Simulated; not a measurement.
Working through the D3 and D4 dispersion energy of VO2, space group C2/m

Program: an electronic-structure code through its Python package.

Notebook, run cell by cell (the value of a cell's last expression is shown):

**Cell 1**
```python
import dft
import numpy as np
```

**Cell 2**
```python
vectors0 = np.array([
    [2.51207, -1.5336, 0.0],
    [2.51207, 1.5336, 0.0],
    [-1.55291, 0.0, 4.80323],
])
sites = [
    ("V", (0.0, 0.0, 0.0), 1.5),
    ("O", (0.73833, 0.73833, 0.20108), 0.0),
    ("O", (0.26167, 0.26167, 0.79892), 0.0),
]
```

**Cell 3**
```python
def build(cell):
    crystal = dft.Crystal(lattice=dft.Lattice.of(cell))
    for symbol, position, moment in sites:
        crystal = crystal.atom(symbol, position, moment=moment or None)
    return crystal
```

**Cell 4**
```python
atoms = [(site[0], site[1]) for site in sites]
print("dispersion energy and pressure at linear scale factors", (1.0, 1.05))
for functional in (dft.Functional.PBE0, dft.Functional.HSE06):
    for method in ("d3bj", "d4"):
        damping = dft.dispersion_damping(method=method, xc=functional)
        line = []
        for scale in (1.0, 1.05):
            term = dft.pairwise_dispersion(vectors=(vectors0 * scale).tolist(), atoms=atoms, damping=damping, periodic=(True, True, True))
            line.append(f"{term.energy_ev / len(atoms):.4f} eV/atom, {np.trace(term.stress_gpa) / 3:.2f} GPa")
        print(functional.value, method, "|", " | ".join(line))
print("charges of the D4 model in the last cell:", np.round(term.partial_charges_e, 3))
```
Output:
```text
dispersion energy and pressure at linear scale factors (1.0, 1.05)
pbe0 d3bj | -0.1921 eV/atom, -2.71 GPa | -0.1640 eV/atom, -1.97 GPa
pbe0 d4 | -0.1584 eV/atom, -2.33 GPa | -0.1345 eV/atom, -1.65 GPa
hse06 d3bj | -0.2101 eV/atom, -3.01 GPa | -0.1788 eV/atom, -2.21 GPa
hse06 d4 | -0.1531 eV/atom, -2.25 GPa | -0.1301 eV/atom, -1.60 GPa
charges of the D4 model in the last cell: [ 0.985 -0.493 -0.493]
```

The structure comes from a database and needn't be a stable phase.

Timing: the run behind this (3 atoms in its input) needed 1.4 s on one thread of Arm Neoverse V1. The host was shared, so the time is rough. The program was a development build.
